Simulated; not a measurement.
## Settings compared: LaGeAu

Launch command:

```bash
dft run input.yaml --threads 1 --pin off --max-ram 2560MiB --backend cpu --events-out ev --progress --plain --runs-dir out
```

The input file (plane waves):

```yaml
crystal:
  lattice:
    - [4.467855, 0.0, 0.0]
    - [-2.233928, 3.869281, 0.0]
    - [0.0, 0.0, 8.171209]
  atoms:
    - { symbol: La, position: [0.0, 0.0, 0.0096] }
    - { symbol: La, position: [0.0, 0.0, 0.5096] }
    - { symbol: Au, position: [0.3333, 0.6667, 0.25] }
    - { symbol: Au, position: [0.6666, 0.3333, 0.75] }
    - { symbol: Ge, position: [0.3333, 0.6667, 0.7773] }
    - { symbol: Ge, position: [0.6666, 0.3333, 0.2773] }
  symmetry: { tolerance: 0.0003 }
kpoints:
  mp_grid: { grid: [5, 5, 3], shift: [0, 0, 0] }
magnetization:
  spin_polarized: false
scf:
  occupations: { method: fermi_dirac }
hamiltonian:
  pseudopotentials: { kind: paw }
  xc: pbe
basis:
  ecutwfc: 420
output:
  forces: true
  stress: true
  eigenvalues: true
relax:
  max_steps: 40
  cell: {}
```

Origin of the cell: a database entry, scaled a little.

The smearing width isn't typed, so it takes its default of 0.1 eV.

Output of this run (shortened):

```
Warning: the atoms were moved onto the symmetric positions of the space group found under crystal.symmetry.tolerance 3.0e-4 (fractional; no operation is sought that the atoms, as they stand i […]
Pseudopotentials: kind: paw
Pseudopotential: La, paw, valence charge 11, recommended cutoff 420 eV (normal), La.paw
Pseudopotential: Au, paw, valence charge 19, recommended cutoff 420 eV (normal), Au.paw
Pseudopotential: Ge, paw, valence charge 14, recommended cutoff 420 eV (normal), Ge.paw
Functional definition: PBE
  exchange = pbe_x(kappa = kappa, mu = beta*pi^2/3)
  correlation = pbe_c(beta = beta)
Crystal: 6 atoms, lattice volume = 141.259 Å³
Basis set: ecut = 420 eV, 2769 PW (Γ), exchange–correlation on 60×60×120 points (8 copies of the dense FFT grid, shifted against one another)
Bands: 53, of which v1, the nominal top of the filled ones, is band 44 counted from 1 (43 counted from 0)
Symmetry: 12 space group operations
[… 8 lines left out …]
Initial density: superposition of atomic densities (neutral atoms: chi_scale 0, normalization atom), corrected by the library's trained network
Functional: x = pbe(κ = 0.804, μ = 0.219515), c = pbe(β = 0.066725)
SCF iter   1: F=—  HF=-47394.099849 eV  Δρ=2.26e-3  dr2=1.07e-2
SCF iter   2: F=—  HF=-47394.099988 eV  Δρ=1.22e-3  dr2=1.75e-3
SCF iter   3: F=—  HF=-47394.100075 eV  Δρ=5.20e-4  dr2=4.29e-4
SCF iter   4: F=—  HF=-47394.100120 eV  Δρ=9.10e-5  dr2=1.11e-5
SCF iter   5: F=—  HF=-47394.100041 eV  Δρ=3.47e-5  dr2=1.75e-6
SCF iter   6: F=—  HF=-47394.100042 eV  Δρ=1.40e-5  dr2=3.18e-7
SCF iter   7: F=-47394.100041 eV  HF=-47394.100041 eV  Δρ=4.61e-6  dr2=2.49e-8
relax step   1: F+E_penalty+E_count = -47394.100041 eV  Δ(F+E_penalty+E_count) = +0.000e0 eV  max|allowed force component| = 1.115e-1 eV/Å  Δτ_max = 0.0000 Å  P = +2.483 GPa  Ω = 141.259 Å³ […]
relax step   2: F+E_penalty+E_count = -47394.117678 eV  Δ(F+E_penalty+E_count) = -1.764e-2 eV  max|allowed force component| = 6.839e-2 eV/Å  Δτ_max = 0.0187 Å  P = -1.635 GPa  Ω = 148.380 Å³ […]
relax step   3: F+E_penalty+E_count = -47394.137741 eV  Δ(F+E_penalty+E_count) = -2.006e-2 eV  max|allowed force component| = 6.823e-2 eV/Å  Δτ_max = 0.0091 Å  P = -0.173 GPa  Ω = 145.432 Å³ […]
relax step   4: F+E_penalty+E_count = -47394.141399 eV  Δ(F+E_penalty+E_count) = -3.657e-3 eV  max|allowed force component| = 5.840e-3 eV/Å  Δτ_max = 0.0326 Å  P = -0.064 GPa  Ω = 145.235 Å³ […]
relax step   5: F+E_penalty+E_count = -47394.143541 eV  Δ(F+E_penalty+E_count) = -2.142e-3 eV  max|allowed force component| = 4.418e-3 eV/Å  Δτ_max = 0.0042 Å  P = +0.070 GPa  Ω = 144.740 Å³ […]
relax step   6: F+E_penalty+E_count = -47394.143701 eV  Δ(F+E_penalty+E_count) = -1.603e-4 eV  max|allowed force component| = 1.335e-3 eV/Å  Δτ_max = 0.0031 Å  P = +0.011 GPa  Ω = 144.764 Å³ […]
relax step   7: F+E_penalty+E_count = -47394.144272 eV  Δ(F+E_penalty+E_count) = -5.713e-4 eV  max|allowed force component| = 1.307e-3 eV/Å  Δτ_max = 0.0000 Å  P = +0.010 GPa  Ω = 144.764 Å³  stress off target by 1.43e-2 GPa […]
SCF 7 converged in 7 iterations: F = -47394.144272 eV  dr2 = 1.29e-11
basis re-selected at this cell: Δ(F+E_penalty+E_count) = -5.713e-4 eV, ΔP = -0.001 GPa vs the last step (what re-selecting the basis moved, of the pressure what is left beyond the Pulay corre […]
SCF converged after 7 iterations
Free energy (F): -47394.144272 eV
Harris-Foulkes:  -47394.144272 eV  (|F-HF|=2.18e-11)
Internal energy: -47394.088885 eV  (E = F + TS)
E sigma→0 (E₀):  -47394.116579 eV
Entropy (-TS):   -0.055387 eV (-9.231 meV/atom)
Fermi energy:    13.428365 eV
--- Per-component energies (eV) ---
  E_band       = -908.175834
  E_kinetic    = 1814.021613
  E_local      = -10490.463572  (includes V_loc(G=0)·N_el)
  E_nonlocal   = 1170.656161
  E_hartree    = 4524.220442
  E_xc         = -887.624524
  E_vxc        = -977.222312  (∫ρ·V_xc dr)
  E_paw        = -34283.889534  (= ΣΔE_a)
  E_vpaw       = -1473.612225  (= ΣTr[D̂ρ^β])
  E_aug_tail   = 0.003391  (compensation charges beyond the density's cutoff)
  E_ewald      = -9241.012864
  E_smearing   = -0.055387  (= −TS)
  Σ components = -47394.144272   (vs F -47394.144272, Δ=0.00e0)
--- Forces (eV/Å), atoms counted from 1 ---
  atom   1  La    -0.000000    -0.000000    -0.001307
  atom   2  La     0.000000     0.000000    -0.001307
  atom   3  Au     0.000000     0.000000     0.001031
  atom   4  Au    -0.000000    -0.000000     0.001031
  atom   5  Ge     0.000000     0.000000     0.000275
  atom   6  Ge    -0.000000    -0.000000     0.000275
  max |Σ_I F_I| component: 7.15e-7 eV/Å
--- Stress (GPa, compression-positive) ---
        0.014342      -0.000000      -0.000000
        0.000000       0.014342       0.000000
       -0.000000       0.000000       0.000986
  P = ⅓ Tr σ = 0.0099 GPa (0.099 kbar)
--- Relaxed structure (6 steps of the walk, 6 accepted, 1 SCFs on fresh bases) ---
  F+E_penalty+E_count = -47394.144272 eV   max|allowed force component| = 1.307e-3 eV/Å   (the final SCF, on the basis selected at the relaxed cell)
  cell:  # Å, volume = 144.7644 Å³
    - [4.525947, 2.924e-7, -4.318e-18]
    - [-2.262974, 3.919585, 1.788e-18]
    - [-7.897e-18, -7.831e-19, 8.160414]
  atoms:
    - { symbol: La, position: [-1.795e-17, 0.0, 0.007733] }
    - { symbol: La, position: [-1.795e-17, 0.0, 0.507733] }
    - { symbol: Au, position: [0.333333, 0.666667, 0.243597] }
    - { symbol: Au, position: [0.666667, 0.333333, 0.743597] }
    - { symbol: Ge, position: [0.333333, 0.666667, 0.785570] }
    - { symbol: Ge, position: [0.666667, 0.333333, 0.285570] }
```

The same input was run again with these changes:

1. `hamiltonian.hubbard` default → { sites: [{ species: La, l: f, u_eff: 5.0 }], double_counting: amf }
2. `scf.n_extra_bands` default → 2
3. `scf.occupations.method` fermi_dirac → gaussian; `scf.occupations.width` default → 0.3; `scf.mixing.preconditioner` default → kerker
4. `magnetization` { spin_polarized: false } → { spin_polarized: true, initial_magnetization: 15 }; `scf.max_iter` default → 50; typed moments: none

```
 run        end  SCF iterations  volume (Å³/atom)  max force component (eV/Å)  moment (μB)  ΔE(σ→0) (meV/atom)
base  converged              43             24.13                       0.001            –                   0
   1  converged              47             24.13                       0.001            –                   –
   2  converged              42             24.13                       0.001            –                0.00
   3  converged              48             24.13                       0.001            –               -0.43
   4  converged              58             24.13                       0.001         0.00                0.00
```

Energies are compared only where functional, datasets, charge and starting cell are the same.

Caveats of the base run: no spin-orbit coupling, though heavy elements are present; the k mesh is coarse if the cell is a metal; the relaxation held the start's symmetry, so the end may be a saddle point.

Run 3: wide smearing.
Run 4: a starting moment was lost; typed moments were cut to what the open shells hold.

The base run ran for 73 s on 1 thread of Intel(R) Xeon(R) Platinum 8259CL CPU @ 2.50GHz (Skylake/Cascade Lake), with other jobs on the host, peak memory 0.49 GiB, from the program's own first density.
